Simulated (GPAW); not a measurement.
A calculation with GPAW 26.7.0 of GeAs (ASE script, structure typed inline):

The input run.py:

```python
from ase import Atoms
from ase.dft.bandgap import bandgap
from ase.io import write
from ase.units import GPa
from gpaw import GPAW, PW

atoms = Atoms(['As', 'Ge'],
              cell=[[-1.866595, 1.866595, 3.029037],
                    [1.866595, -1.866595, 3.029037],
                    [1.866595, 1.866595, -3.029037]],
              scaled_positions=[[0.415946, 0.415946, 0.0],
                                [0.998054, 0.998054, 0.0]],
              pbc=True)

calc = GPAW(mode=PW(600),
            xc='PBE',
            kpts={'size': (10, 10, 10), 'gamma': True},
            occupations={'name': 'fermi-dirac', 'width': 0.05},
            nbands=12,
            convergence={'density': 1e-05, 'energy': 1e-05},
            maxiter=150,
            txt='gpaw.txt')
atoms.calc = calc
energy = atoms.get_potential_energy()
forces = atoms.get_forces()
stress = atoms.get_stress()
calc.write('gs.gpw')
write('result.traj', atoms)
print(f'Energy: {energy:.6f} eV')
print('Forces (eV/A):')
print(forces.round(4))
print('Stress (GPa):', (stress / GPa).round(3))
print('Fermi level:', round(calc.get_fermi_level(), 4), 'eV')
print(f'Gap: {bandgap(calc)[0]:.4f} eV, direct: {bandgap(calc, direct=True)[0]:.4f} eV')
```

Potentials or basis: GPAW PAW data sets (gpaw-data 1.2.1), pw.

Run with:

```console
$ OMP_NUM_THREADS=1 python run.py
```

Measurements of this composition are mostly on another form, of space group No. 12.

Q: Write the same calculation in another form: cli, structure from a POSCAR.

A: As run:

POSCAR

```
GeAs
1.0
   -1.8665950000      1.8665950000      3.0290370000
    1.8665950000     -1.8665950000      3.0290370000
    1.8665950000      1.8665950000     -3.0290370000
As Ge
1 1
Direct
    0.4159460000      0.4159460000      0.0000000000
    0.9980540000      0.9980540000      0.0000000000
```

Potentials or basis: GPAW PAW data sets (gpaw-data 1.2.1), pw.

The run is started by

```bash
$ OMP_NUM_THREADS=1 gpaw run POSCAR -p 'mode=PW(600),xc=PBE,kpts={size:(10,10,10),gamma:True},occupations={name:fermi-dirac,width:0.05},nbands=12,convergence={density:1e-05,energy:1e-05},maxiter=150,txt=gpaw.txt' --properties efs -w gs.gpw
```

Both were run:

|  | ASE script, structure typed inline | cli, structure from a POSCAR |
| --- | --- | --- |
| Pressure | -0.2 GPa | -0.2 GPa |
| Band gap on the k mesh | none (metal or under the smearing width) | none (metal or under the smearing width) |

Keys that steer only the numerical path or the files written may differ.

Time and hardware: of two timed runs behind this (PBE single point; inputs of 2 atoms), the shorter needed 17 s of wall time and the longer 29 s, on one thread of AMD EPYC 7R43 (Zen 3) or Intel Xeon 6975P-C (Granite Rapids). The hosts were shared with other jobs, which can slow a run.
